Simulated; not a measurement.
Cs₂TiI₆O₁₈: Quadrupolar parameters

The cell is a measured structure from the Crystallography Open Database (COD), its atoms then relaxed with PBE in this cell.

```
Cs Ti I O
1.0
     5.83630    3.36959    3.87997
    -5.83630    3.36959    3.87997
     0.00000   -6.73918    3.87997
Cs Ti I O
2 1 6 18
Direct
  0.16430 0.16430 0.16430
  0.83570 0.83570 0.83570
  0.50000 0.50000 0.50000
  0.70221 0.12868 0.34392
  0.34392 0.70221 0.12868
  0.12868 0.34392 0.70221
  0.29779 0.87132 0.65608
  0.65608 0.29779 0.87132
  0.87132 0.65608 0.29779
  0.54550 0.29445 0.34926
  0.34926 0.54550 0.29445
  0.29445 0.34926 0.54550
  0.45450 0.70555 0.65074
  0.65074 0.45450 0.70555
  0.70555 0.65074 0.45450
  0.90104 0.29077 0.40275
  0.40275 0.90104 0.29077
  0.29077 0.40275 0.90104
  0.09896 0.70923 0.59725
  0.59725 0.09896 0.70923
  0.70923 0.59725 0.09896
  0.68765 0.09418 0.10630
  0.10630 0.68765 0.09418
  0.09418 0.10630 0.68765
  0.31235 0.90582 0.89370
  0.89370 0.31235 0.90582
  0.90582 0.89370 0.31235
```

Sites (sets of like atoms) are named by element and the number of their first atom in this list.

Method: Kohn–Sham DFT, PBE, plane waves and PAW, scalar-relativistic, 420 eV cutoff, Γ-centred 3×3×3 k-points, Fermi–Dirac smearing 0.02 eV.

Conventions: |V_zz| ≥ |V_yy| ≥ |V_xx|, η = (V_xx − V_yy)/V_zz, C_Q = eQV_zz/h. Directions are in the Cartesian axes of the cell vectors above, for the atom listed; none is given where the gradient is under 0.02 or η is above 0.95.

| site | first atom | first shell | V_zz (10²¹ V/m²) | η | direction of V_zz (x, y, z) |
| --- | --- | --- | --- | --- | --- |
| Cs | 1 | 12 O at 3.10–3.64 Å; also 1 Cs at 3.82 Å | 3.79 | 0.00 | 0.00 0.00 1.00 |
| Ti | 3 | 6 O at 1.96 Å | -0.33 | 0.00 | 0.00 0.00 1.00 |
| I | 4 | 3 O at 1.82–1.88 Å | -50.9 | 0.33 | -0.34 0.92 0.18 |
| O10 | 10 | 1 I at 1.88 Å, 1 Ti at 1.96 Å, angle 140°; also 1 Cs at 3.11 Å | 12.74 | 0.10 | 1.00 -0.03 -0.09 |
| O16 | 16 | 1 I at 1.84 Å; also 2 I at 2.69–3.08 Å, 1 Cs at 3.10 Å | 13.61 | 0.10 | 0.09 0.44 0.90 |
| O22 | 22 | 1 I at 1.82 Å; also 1 I at 2.57 Å, 1 Cs at 3.15 Å | 15.40 | 0.10 | 0.00 0.82 -0.57 |

An axis of threefold or higher order runs through Cs and Ti, so V_zz lies along it and η is zero. At O16 and O22 V_zz points along its bond to I (within 5°) in each case. At I V_zz stands upright on the plane through its three neighbours (within 11°).

Without spin–orbit coupling the gradients at and beside I can be off by some per cent, at some sites by more.

The relaxation (6 steps) took 87 s of wall time (2.8 min of CPU time) and 1.2 GiB at its peak, on 2 threads of Arm Neoverse V2 (aarch64; 8 cores open to the job, memory cap 5.0 GiB, no GPU), a shared host with a load of 0.2 a core.
